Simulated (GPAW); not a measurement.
# TaRu (Cmmm) in GPAW: equation of state with LDA

Aim: the equation of state of TaRu with LDA.

Program: GPAW 26.7.0. These are calculated values, not measurements. Logs are shortened: lines on timing, memory, paths and dates and some standing lists are left out, and cuts for length are marked. The log counts tension as positive stress, the text compression.

### 1 The crystal as given

The structure is orthorhombic, space group Cmmm (No. 65). Conventional cell: a = 3.308 Å, b = 4.683 Å, c = 4.162 Å, α = 90.00°, β = 90.00°, γ = 90.00°. Ta (site symmetry mmm) has 4 Ru at 2.66 Å and 4 Ta at 2.87 Å as nearest neighbours. Ru (site symmetry mmm) is surrounded by 4 Ta at 2.66 Å and 4 Ru at 2.87 Å.

The cell comes from a database or a generator and needn't be the stable form of this composition.

### 2 Equation of state, LDA

File run.py:

```python
from ase import Atoms
from ase.eos import EquationOfState
from ase.io import Trajectory
from ase.units import GPa
from gpaw import GPAW, PW

atoms = Atoms(['Ta', 'Ru'],
              cell=[[1.654122, -2.341613, 0.0],
                    [1.654122, 2.341613, 0.0],
                    [0.0, 0.0, 4.162423]],
              scaled_positions=[[0.5, 0.5, 0.5],
                                [0.0, 0.0, 0.0]],
              pbc=True)

traj = Trajectory('eos.traj', 'w')
volumes, energies = [], []
for x in [0.94, 0.96, 0.98, 1.0, 1.02, 1.04, 1.06]:
    a = atoms.copy()
    a.set_cell(atoms.cell * x**(1 / 3), scale_atoms=True)
    calc = GPAW(mode=PW(600),
                xc='LDA',
                kpts={'size': (8, 8, 5), 'gamma': True},
                occupations={'name': 'fermi-dirac', 'width': 0.05},
                nbands=28,
                convergence={'density': 1e-05, 'energy': 1e-05},
                maxiter=150,
                txt=f'eos-{x:.2f}.txt')
    a.calc = calc
    energies.append(a.get_potential_energy(force_consistent=True))
    volumes.append(a.get_volume())
    p = -a.get_stress()[:3].mean() / GPa
    calc.write(f'eos-{x:.2f}.gpw')
    traj.write(a)
    print(f'{x:.2f} {volumes[-1]:10.4f} A^3 {energies[-1]:14.6f} eV {p:9.3f} GPa', flush=True)

v0, e0, B = EquationOfState(volumes, energies, eos='birchmurnaghan').fit()
print(f'V0 = {v0:.4f} A^3, E0 = {e0:.6f} eV, B0 = {B / GPa:.2f} GPa')
```

Potentials or basis: the program's PAW data sets (release 1.2.1) made for this functional, pw.

Command:

```
OMP_NUM_THREADS=1 python run.py
```

The log of the run:

```text
__  _  _
 | _ |_)|_||  |
 |__||  | ||/\| - 26.7.0

Input parameters:
  mode=PW(ecut=600.0),
  convergence={'density': 1e-05, 'energy': 1e-05},
  kpts=MonkhorstPack(size=(8, 8, 5), gamma=True),
  maxiter=150,
  nbands=28,
  occupations=Occupations(name='fermi-dirac', width=0.05),
  xc=XC(name='LDA')

Diagonalizing LCAO Hamiltonian
Converting LCAO to pw mode

           Ta

       Ru

Atoms  # Å, Bohr magnetons
|   | symbol |        x |         y |        z |    initial magnetic moments |
|---|--------|----------|-----------|----------|-----------------------------|
| 0 |     Ta | 1.631766 | -0.000000 | 2.053084 | ( 0.0000,  0.0000,  0.0000) |
| 1 |     Ru | 0.000000 |  0.000000 | 0.000000 | ( 0.0000,  0.0000,  0.0000) |

Unit cell  # Å
| periodic |        x |         y |        z |  lengths |     angles |
|----------|----------|-----------|----------|----------|------------|
|      yes | 1.631766 | -2.309966 | 0.000000 | 2.828180 |  90.000000 |
|      yes | 1.631766 |  2.309966 | 0.000000 | 2.828180 |  90.000000 |
|      yes | 0.000000 |  0.000000 | 4.106167 | 4.106167 | 109.525018 |

Number of symmetries: 8
Symmetry operations  # r_c * U_cc + t_c -> r_c
|   | kind |            matrix            |
|---|------|------------------------------|
| 0 |  E   |  1, 0, 0,  0, 1, 0,  0, 0, 1 |
| 1 |  σ   |  1, 0, 0,  0, 1, 0,  0, 0,-1 |
| 2 |  σ   |  0, 1, 0,  1, 0, 0,  0, 0, 1 |
| 3 |  C2  |  0, 1, 0,  1, 0, 0,  0, 0,-1 |
| 4 |  σ   |  0,-1, 0, -1, 0, 0,  0, 0, 1 |
| 5 |  C2  |  0,-1, 0, -1, 0, 0,  0, 0,-1 |
| 6 |  C2  | -1, 0, 0,  0,-1, 0,  0, 0, 1 |
| 7 |  i   | -1, 0, 0,  0,-1, 0,  0, 0,-1 |

BZ-sampling:
  Number of BZ points: 320
  Number of IBZ points: 63

  Monkhorst-Pack size: [8, 8, 5]
  Monkhorst-Pack shift: [0.0625, 0.0625, 0.0]

K-points  # in reciprocal-cell coordinates
|     |                                coordinates |     weight |
|-----|--------------------------------------------|------------|
|   0 | (  0.00000000,   0.00000000,   0.00000000) | 0.00312500 |
|   1 | (  0.00000000,   0.00000000,   0.20000000) | 0.00625000 |
|   2 | (  0.00000000,   0.00000000,   0.40000000) | 0.00625000 |
|   3 | (  0.12500000,  -0.12500000,   0.00000000) | 0.00625000 |
|   4 | (  0.12500000,  -0.12500000,   0.20000000) | 0.01250000 |
|   5 | (  0.12500000,  -0.12500000,   0.40000000) | 0.01250000 |
|   6 | (  0.12500000,   0.00000000,   0.00000000) | 0.01250000 |
|   7 | (  0.12500000,   0.00000000,   0.20000000) | 0.02500000 |
|   8 | (  0.12500000,   0.00000000,   0.40000000) | 0.02500000 |
|   9 | (  0.12500000,   0.12500000,   0.00000000) | 0.00625000 |
| ... |                                            |            |
|  62 | (  0.50000000,   0.50000000,   0.40000000) | 0.00625000 |

Plane wave coefficients: 1050
Cutoff: 600.0 eV

Spin-components: 1 (collinear spins)
Bands:           28
Projectors:      12
Spin-degeneracy: 2
Datatype:        complex128

Parallelization:
  kpt:    1
  domain: 1
  band:   1

Density:
  Valence electrons: 29.0
  Components: 1
  Grid points: [16 16 24]
  Charge: 0.0  # |e|

Potential:
  Grid points: [16 16 24]

species:
  Ta:
    name:    Tantalum
    Z:       73.0
    valence: 13
    core:    60
    charge:  0.0  # [|e|]
    compensation charges:
      type: gauss
      rc: 0.42  # [Å]
      lmax: 2
    cutoffs:
      filter: 2.36  # [Å]
      core: 3.45  # [Å]
    projectors
    | kind |    occ | energy [eV] | rcut [Å] |
    |------|--------|-------------|----------|
    |   5s |  2.000 |     -72.979 |    1.365 |
    |   6s |  2.000 |      -5.599 |    1.365 |
    |   5p |  6.000 |     -39.590 |    1.349 |
    |   6p |  0.000 |      -1.483 |    1.349 |
    |   5d |  3.000 |      -3.794 |    1.307 |
    |    d |        |      23.417 |    1.307 |

    Using partial waves for Ta as LCAO basis

  Ru:
    name:    Ruthenium
    Z:       44.0
    valence: 16
    core:    28
    charge:  0.0  # [|e|]
    compensation charges:
      type: gauss
      rc: 0.39  # [Å]
      lmax: 2
    cutoffs:
      filter: 2.16  # [Å]
      core: 1.30  # [Å]
    projectors
    | kind |    occ | energy [eV] | rcut [Å] |
    |------|--------|-------------|----------|
    |   4s |  2.000 |     -76.385 |    1.281 |
    |   5s |  1.000 |      -4.507 |    1.281 |
    |   4p |  6.000 |     -46.536 |    1.286 |
    |   5p |  0.000 |      -1.033 |    1.286 |
    |   4d |  7.000 |      -5.402 |    1.254 |
    |    d |        |      21.810 |    1.254 |

    Using partial waves for Ru as LCAO basis

Reference energy: -547045.734537  # eV

eigensolver:
  PPCG
  Converge bands: occupied
  niter=2

density mixing:
  MSR1-Mixer
  Pratt-step length: 0.05
  Maximum mixing coefficient: 0.75
  Old densities: 10
  SVD Regularization: 0.005
  Good broyden scale: 1.0
  Trust region scale: 1.0
  Backstep threshold: 4.0
  History deletion threshold: 6.0
  Fourier metric: weight=20.0, sigma=0.015

occupation numbers:
  Fermi-Dirac:
    width: 0.0500  # eV

poisson solver:
  ecut: 4800.0  # eV

xc functional:
  name: None

convergence criteria:
- Maximum integral of absolute [dens]ity change: 1e-05 electrons / valence electron
- Maximum [total energy] change in last 3 cyles: 1e-05 eV / valence electron
- Maximum integral of absolute [eigenst]ate change: 4e-08 eV^2 / valence electron
maximum number of iterations: 150

SCF iterations
|iter     | |      energy | eigst |  dens |
|---------|-|-------------|-------|-------|
|iter:   1| |  -23.696181 | +0.12 |       |
|iter:   2| |  -23.003208 | -2.57 | -1.05 |
|iter:   3| |  -22.316429 | -2.21 | -1.16 |
|iter:   4| |  -22.153300 | -2.50 | -1.48 |
|iter:   5| |  -22.125223 | -3.29 | -1.78 |
|iter:   6| |  -22.125155 | -4.13 | -2.25 |
|iter:   7| |  -22.124682 | -5.19 | -2.64 |
|iter:   8| |  -22.124690 | -6.57 | -3.66 |
|iter:   9| |  -22.124691c| -8.09c| -4.30 |
|iter:  10| |  -22.124691c| -7.84c| -4.70 |
|iter:  11| |  -22.124691c| -8.72c| -5.47c|

Converged in 11 steps
Energy contributions relative to reference atoms: (reference = -547045.734537)

Energy contributions:
  Kinetic:           6.970409
  Coulomb:         -10.470001
  Zero:             -0.489026
  External:          0.000000
  Xc:              -18.126305
  Entropy:          -0.019539
  Spinorbit:         0.000000
  ----------------------------
  Free energy:     -22.134461
  Extrapolated:    -22.124691

dipole moment: (-11.436676, -0.000000, -14.389593)  # |e|*Ang

Fermi level: 12.862
Eigenvalues  # (at kpt = [0.000, 0.000, 0.000])
| band index |      eig [eV] | occ [0-2] |
|------------|---------------|-----------|
|          0 |       -59.713 |     2.000 |
|        ... |               |           |
|          7 |       -20.946 |     2.000 |
|          8 |         4.494 |     2.000 |
|          9 |         7.120 |     2.000 |
|         10 |         8.996 |     2.000 |
|         11 |        10.031 |     2.000 |
|         12 |        11.139 |     2.000 |
|         13 |        12.462 |     1.999 |
|         14 |        12.474 |     1.999 |
|         15 |        13.856 |     0.000 |
|         16 |        15.530 |     0.000 |
|         17 |        16.440 |     0.000 |
|         18 |        16.611 |     0.000 |
|         19 |        19.143 |     0.000 |
|         20 |        24.287 |     0.000 |
|         21 |        26.044 |     0.000 |
|         22 |        28.153 |     0.000 |
|        ... |               |           |
|         27 |        37.740 |     0.000 |

No gap
No difference between direct/indirect transitions

Stress tensor  # eV/Ang^3
|        x |        y |        z |
|----------|----------|----------|
| 0.018166 | 0.000000 | 0.000000 |
| 0.000000 | 0.038173 | 0.000000 |
| 0.000000 | 0.000000 | 0.032185 |

# Writing to eos-0.96.gpw (mode='')
```

Run time: 3.6 min. Hardware: 1 thread of Arm Neoverse V2, shared host; peak memory 0.32 GiB.

Results:

```
Equilibrium volume                        : 15.21 Å³/atom (rough: see the caveat)
Bulk modulus at fixed shape and positions : 275 GPa (rough)
```

Energy against volume, from the lowest point:
```
volume (Å³/atom)  energy (meV/atom)
          15.155               0.00
          15.477               3.63
          15.800              17.94
          16.122              41.84
          16.445              74.29
          16.767             114.37
          17.090             161.27
```

Caveat: the minimum lies near or beyond the end of the volumes run; the cell was scaled at fixed shape and fractional positions, which overstates the stiffness of a crystal with free parameters, most of all of layers and chains.
